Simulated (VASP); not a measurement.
**AlAs: band structure with HSE06**

AlAs:

```
CELL_PARAMETERS angstrom
0.00000 2.83040 2.83040
2.83040 0.00000 2.83040
2.83040 2.83040 0.00000
ATOMIC_POSITIONS crystal
As 0.75000 0.75000 0.75000
Al 0.00000 0.00000 0.00000
```

| Item | Value |
| --- | --- |
| Program | VASP 6.6.1 |
| Task | band structure |
| Functional | HSE06 |
| Potentials or basis | VASP PAW PBE potentials, release 64 (As, Al) |
| Cutoff | 520 eV |
| k mesh | 4 × 4 × 4 |
| Occupations | fermi-dirac, width 0.05 eV |
| Spin | no spin polarisation |
| Grid for exact exchange (PRECFOCK) | Fast |
| Screening parameter | 0.2 1/A |
| Further INCAR settings | ALGO = Normal; EDIFF = 1e-06 |

```
Pressure                : 0.9 GPa
Band gap on the k mesh  : 2.12 eV, indirect (least direct gap 2.99 eV)
Band gap along the path : 2.12 eV, indirect (least direct gap 2.99 eV)
```

Levels at the corners of the path, in eV from the valence-band top:
| point | band 2 | band 3 | band 4 | band 5 | band 6 | band 7 |
| --- | --- | --- | --- | --- | --- | --- |
| Γ | 0.00 | 0.00 | 0.00 | 2.99 | 5.17 | 5.17 |
| X | -5.97 | -2.38 | -2.38 | 2.12 | 3.03 | 11.68 |
| X | -5.97 | -2.38 | -2.38 | 2.12 | 3.03 | 11.68 |
| W | -5.59 | -3.44 | -3.04 | 5.13 | 6.67 | 6.74 |
| W | -5.59 | -3.44 | -3.04 | 5.13 | 6.67 | 6.74 |
| K | -5.68 | -3.70 | -1.97 | 2.97 | 5.87 | 9.33 |
| K | -5.68 | -3.70 | -1.97 | 2.97 | 5.87 | 9.34 |
| Γ | 0.00 | 0.00 | 0.00 | 2.99 | 5.17 | 5.17 |
| Γ | 0.00 | 0.00 | 0.00 | 2.99 | 5.17 | 5.17 |
| L | -6.12 | -0.90 | -0.90 | 2.96 | 5.57 | 5.57 |
| L | -6.12 | -0.90 | -0.90 | 2.96 | 5.57 | 5.57 |
| U | -5.68 | -3.70 | -1.97 | 2.97 | 5.87 | 9.33 |
| U | -5.68 | -3.70 | -1.97 | 2.97 | 5.87 | 9.35 |
| W | -5.59 | -3.44 | -3.04 | 5.13 | 6.67 | 6.74 |
| W | -5.59 | -3.44 | -3.04 | 5.13 | 6.67 | 6.74 |
| L | -6.12 | -0.90 | -0.90 | 2.96 | 5.57 | 5.57 |
| L | -6.12 | -0.90 | -0.90 | 2.96 | 5.57 | 5.57 |
| K | -5.68 | -3.70 | -1.97 | 2.97 | 5.87 | 9.33 |
| U | -5.68 | -3.70 | -1.97 | 2.97 | 5.87 | 9.35 |
| X | -5.97 | -2.38 | -2.38 | 2.12 | 3.03 | 11.68 |

Run time: 3.8 min on 1 thread of Intel(R) Xeon(R) 6975P-C (Granite Rapids) (shared host), peak memory 0.29 GiB.

Caveat: the k mesh is coarse (spacing up to 0.48 Å⁻¹), so the values aren't converged, least of all with exact exchange; the PAW data sets were made with another functional, which shifts forces and pressure a little.
